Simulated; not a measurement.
Runs of the program on Ge. The structure is orthorhombic, space group Cmcm (No. 63). Conventional cell: a = 2.976 Å, b = 5.189 Å, c = 4.728 Å, α = 90.00°, β = 90.00°, γ = 90.00°. Ge (site symmetry m2m) is surrounded by 12 Ge at 2.92 to 2.99 Å. This isn't the form of Ge at room conditions, which is diamond.

```tsv
task	level	cell	cutoff (eV)	basis error allowed	gap on the mesh (eV)	pressure (GPa)	V0 of scaled cells (Å³/atom)	B0 (GPa)
equation of state	PBEsol	as given	-	0.0005 eV/atom	-	-	18.38	77
single point	PBEsol	atoms moved at random, drawn with an rms of 0.05 Å	211	0.001 eV/atom	none	0.6	-	-
equation of state	LDA	as given	-	0.001 eV/atom	-	-	(a)	(b)
single point	PBEsol	as given	199	0.001 eV/atom	none	0.5	-	-
equation of state	r2SCAN	as given	-	0.001 eV/atom	-	-	18.77	72
```

Alike in all rows: potentials or basis all-electron LAPW, scalar-relativistic; no spin polarisation; k mesh 10 × 10 × 6; smearing fermi-dirac 0.05 eV.

Q: Fill in the values left out.

A: (a) 17.98; (b) 80.

Caveats: the cell was scaled at fixed shape and fractional positions, which overstates the stiffness of a crystal with free parameters, most of all of layers and chains (some runs).

A k mesh can miss the band edges, and the runs leave out spin-orbit coupling on Ge.

A gap of «none» marks a metal or a gap under the smearing width.

Wall-clock times with 2 atoms in the input: PBEsol single point (2 runs), 20 to 50 s each; LDA equation of state, 2.2 min; r2SCAN equation of state, 2.4 min; PBEsol equation of state, 2.6 min. They ran on one thread of AMD EPYC 7R43 (Zen 3) or Arm Neoverse V1. The times give a sense of scale, and aren't a controlled comparison. The hosts were shared, so the times are rough. The program was a development build.
